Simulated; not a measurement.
## Point defect: Si on a Ga site in Ga2O3

These are results of an electronic-structure code, DFT PBE, scalar-relativistic, plane waves, PAW, not measurements. (420 eV cutoff, 2×2×2 k-mesh, shifted by half a step, Gaussian smearing of 0.01 eV, collinear spin)

Host crystal, relaxed:

```
Ga O
1.0
     6.22710   -1.54165    0.00622
     6.22710    1.54165    0.00622
    -1.39798    0.00000    5.70894
Ga O
4 6
Direct
  0.34150 0.34150 0.68582
  0.65850 0.65850 0.31418
  0.91007 0.91007 0.20527
  0.08993 0.08993 0.79473
  0.50398 0.50398 0.74331
  0.49602 0.49602 0.25669
  0.82630 0.82630 0.43567
  0.17370 0.17370 0.56433
  0.16351 0.16351 0.10920
  0.83649 0.83649 0.89080
```

Supercell of 40 atoms, rows in host cell vectors: 1 0 1; -1 2 0; -2 2 1. Atoms relax at the host's cell from a start displaced at random by 0.06 Å near the defect, so other minima may exist. The cell is small, so energies carry finite-size errors of tenths of an eV. The host's Kohn–Sham gap is 2.01 eV.

The starting moments were lost, and the run ended without a moment.

Defect: Si on a Ga site, charge 0.

Command:

```bash
dft run input.yaml --threads 4 --pin off --max-ram 8192MiB --backend cpu --events-out ev --progress --plain --runs-dir out
```

The input:

```yaml
crystal:
  lattice:
    - [4.8291132312, -1.5416465331, 5.7151610014]
    - [6.2270969509, 4.6249395994, 0.0062237377]
    - [-1.3979837197, 6.1665861326, 5.7089372637]
  atoms:
    - { symbol: Si, position: [0.8453105971, 0.8412021594, 0.8301655454], spin: 0.143 }
    - { symbol: Ga, position: [0.0990343965, 0.5839595301, 0.5867889515] }
    - { symbol: Ga, position: [0.5990343965, 0.0839595301, 0.0867889515] }
    - { symbol: Ga, position: [0.3490343965, 0.3339595301, 0.3367889515] }
    - { symbol: Ga, position: [0.9009656035, 0.4160404699, 0.4132110485] }
    - { symbol: Ga, position: [0.1509656035, 0.1660404699, 0.1632110485] }
    - { symbol: Ga, position: [0.6509656035, 0.6660404699, 0.6632110485] }
    - { symbol: Ga, position: [0.4009656035, 0.9160404699, 0.9132110485] }
    - { symbol: Ga, position: [0.0351914058, 0.7849559893, 0.1700808595] }
    - { symbol: Ga, position: [0.2851914058, 0.5349559893, 0.9200808595] }
    - { symbol: Ga, position: [0.7851914058, 0.0349559893, 0.4200808595] }
    - { symbol: Ga, position: [0.5351914058, 0.2849559893, 0.6700808595] }
    - { symbol: Ga, position: [0.7148085942, 0.4650440107, 0.0799191405] }
    - { symbol: Ga, position: [0.9648085942, 0.2150440107, 0.8299191405] }
    - { symbol: Ga, position: [0.4648085942, 0.7150440107, 0.3299191405] }
    - { symbol: Ga, position: [0.2148085942, 0.9650440107, 0.5799191405] }
    - { symbol: O, position: [1.0093942274, 0.0150507043, 0.749439992], spin: 0.143 }
    - { symbol: O, position: [0.2496371999, 0.7583133932, 0.4936742551] }
    - { symbol: O, position: [0.7496371999, 0.2583133932, 0.9936742551] }
    - { symbol: O, position: [0.4996371999, 0.5083133932, 0.2436742551] }
    - { symbol: O, position: [0.7503628001, 0.2416866068, 0.5063257449] }
    - { symbol: O, position: [0.0003628001, 0.9916866068, 0.2563257449] }
    - { symbol: O, position: [0.5003628001, 0.4916866068, 0.7563257449] }
    - { symbol: O, position: [0.2503628001, 0.7416866068, 0.0063257449] }
    - { symbol: O, position: [0.0875614153, 0.5650480171, 0.348104341] }
    - { symbol: O, position: [0.3375614153, 0.3150480171, 0.098104341] }
    - { symbol: O, position: [0.8463841634, 0.8138025507, 0.5988765982], spin: 0.143 }
    - { symbol: O, position: [0.6012863218, 0.0594526357, 0.8569707463], spin: 0.143 }
    - { symbol: O, position: [0.6547621674, 0.6795823543, 0.8963270259], spin: 0.143 }
    - { symbol: O, position: [0.9124385847, 0.4349519829, 0.651895659] }
    - { symbol: O, position: [0.4124385847, 0.9349519829, 0.151895659] }
    - { symbol: O, position: [0.1624385847, 0.1849519829, 0.401895659] }
    - { symbol: O, position: [0.4272328089, 0.8997854539, 0.6819691118] }
    - { symbol: O, position: [0.6772328089, 0.6497854539, 0.4319691118] }
    - { symbol: O, position: [0.1772328089, 0.1497854539, 0.9319691118] }
    - { symbol: O, position: [0.9272328089, 0.3997854539, 0.1819691118] }
    - { symbol: O, position: [0.3227671911, 0.3502145461, 0.5680308882] }
    - { symbol: O, position: [0.5727671911, 0.1002145461, 0.3180308882] }
    - { symbol: O, position: [0.0662573338, 0.5997570017, 0.8240806211], spin: 0.143 }
    - { symbol: O, position: [0.8211207061, 0.8574690394, 0.075266044], spin: 0.143 }
  host:
    lattice:
      - [6.2270969509, -1.5416465331, 0.0062237377]
      - [6.2270969509, 1.5416465331, 0.0062237377]
      - [-1.3979837197, 0.0, 5.7089372637]
    atoms:
      - { symbol: Ga, position: [0.3414969633, 0.3414969633, 0.685823348] }
      - { symbol: Ga, position: [0.6585030367, 0.6585030367, 0.314176652] }
      - { symbol: Ga, position: [0.9100736975, 0.9100736975, 0.2052722653] }
      - { symbol: Ga, position: [0.0899263025, 0.0899263025, 0.7947277347] }
      - { symbol: O, position: [0.5039752966, 0.5039752966, 0.7433114551] }
      - { symbol: O, position: [0.4960247034, 0.4960247034, 0.2566885449] }
      - { symbol: O, position: [0.8263047162, 0.8263047162, 0.4356657563] }
      - { symbol: O, position: [0.1736952838, 0.1736952838, 0.5643342437] }
      - { symbol: O, position: [0.1635091314, 0.1635091314, 0.1092019207] }
      - { symbol: O, position: [0.8364908686, 0.8364908686, 0.8907980793] }
basis:
  ecutwfc: 420
  xc_grid: 2
kpoints:
  mp_grid: { grid: [2, 2, 2], shift: [0.5, 0.5, 0.5] }
hamiltonian:
  xc: pbe
scf:
  occupations: { method: gaussian, width: 0.01 }
output:
  forces: true
  stress: false
  eigenvalues: true
  populations: true
  charged_corrections: { defect_position: [0.8490344, 0.83395953, 0.83678895] }
magnetization:
  spin_polarized: true
relax:
  adjacent_minimum: "off"
  f_tol: 0.025
  max_steps: 45
```

From the output:

```
Warning: RAYON_NUM_THREADS=4 ignored (pool sized by the plan → 4); use --threads N
Crystal: 40 atoms, lattice volume = 438.553 Å³
Basis set: ecut = 420 eV, 8573 PW (Γ), exchange–correlation on 108×108×120 points (8 copies of the dense FFT grid, shifted against one another)
Bands: 213, of which v1, the nominal top of the filled ones, is band 172 counted from 1 (171 counted from 0)
Symmetry: 1 space group operations
Space group: P1 (ITA 1), of the structure as read, at distance tolerance 7.6e-5 Å
k-points: 4 of 8 (time reversal used)
relax step   1: F+E_penalty+E_count = -71011.74375184 eV  Δ(F+E_penalty+E_count) = +0.000e0 eV  max|allowed force component| = 3.310e0 eV/Å  Δτ_max = 0.0000 Å
relax step   2: F+E_penalty+E_count = -71012.75154872 eV  Δ(F+E_penalty+E_count) = -1.008e0 eV  max|allowed force component| = 2.711e0 eV/Å  Δτ_max = 0.1099 Å
relax step   3: F+E_penalty+E_count = -71013.54213664 eV  Δ(F+E_penalty+E_count) = -7.906e-1 eV  max|allowed force component| = 8.935e-1 eV/Å  Δτ_max = 0.1953 Å
relax step   4: F+E_penalty+E_count = -71013.56455546 eV  Δ(F+E_penalty+E_count) = -2.242e-2 eV  max|allowed force component| = 1.006e0 eV/Å  Δτ_max = 0.0998 Å
relax step   5: F+E_penalty+E_count = -71013.65311231 eV  Δ(F+E_penalty+E_count) = -8.856e-2 eV  max|allowed force component| = 8.464e-2 eV/Å  Δτ_max = 0.0777 Å
relax step   6: F+E_penalty+E_count = -71013.65585615 eV  Δ(F+E_penalty+E_count) = -2.744e-3 eV  max|allowed force component| = 3.261e-2 eV/Å  Δτ_max = 0.0157 Å
relax step   7: F+E_penalty+E_count = -71013.65614603 eV  Δ(F+E_penalty+E_count) = -2.899e-4 eV  max|allowed force component| = 3.462e-3 eV/Å  Δτ_max = 0.0024 Å
SCF converged after 6 iterations
Free energy (F): -71013.656146 eV
E sigma→0 (E₀):  -71013.656146 eV
Fermi energy:    10.928132 eV
```

The relaxation gained 1.91 eV in 7 steps. Time: 10 min on 4 threads of AMD EPYC (Zen 3) (shared host), peak memory 2.2 GiB.